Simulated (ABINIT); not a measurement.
Crystal: SnS.

```
Sn S
1.0
     0.00000    3.26514    3.26514
     3.26514    0.00000    3.26514
     3.26514    3.26514    0.00000
Sn S
1 1
Cartesian
  0.0000 0.0000 0.0000
  1.6326 1.6326 1.6326
```

Measurements of this composition are mostly on another form, of space group No. 62.

Base run:

- Program: ABINIT 10.8.3 (patched build)
- Functional: LDA
- Potentials or basis: JTH PAW PBE v2.0
- Cutoff: 707 eV
- k mesh: 7 × 7 × 7
- Occupations: fermi-dirac, width 0.05 eV
- Spin: no spin polarisation

Its results: band gap on the k mesh 0.29 eV, indirect (least direct gap 0.71 eV); pressure -3.1 GPa.

Problem. The run is repeated on the same cell with these changes: functional from LDA to BLYP. What comes out?

Solution. Band gap on the k mesh 0.47 eV, indirect (least direct gap 0.86 eV); pressure 1.8 GPa.

BLYP binds less tightly than LDA, so the same cell stands under more pressure.

Caveats: the PAW data sets were made with another functional, which shifts forces and pressure a little; spin-orbit coupling is left out, which moves the levels of the heavy elements; the mesh misses the band edges, which the band path finds closer together.

Wall times with 2 atoms in the input: LDA band structure, 2.6 min; BLYP band structure, 2.8 min. They ran on one thread of Arm Neoverse V1. Launch command: `abinit run.abi > log 2>&1`. Each time covers all that its run computed. The hosts were shared with other jobs.
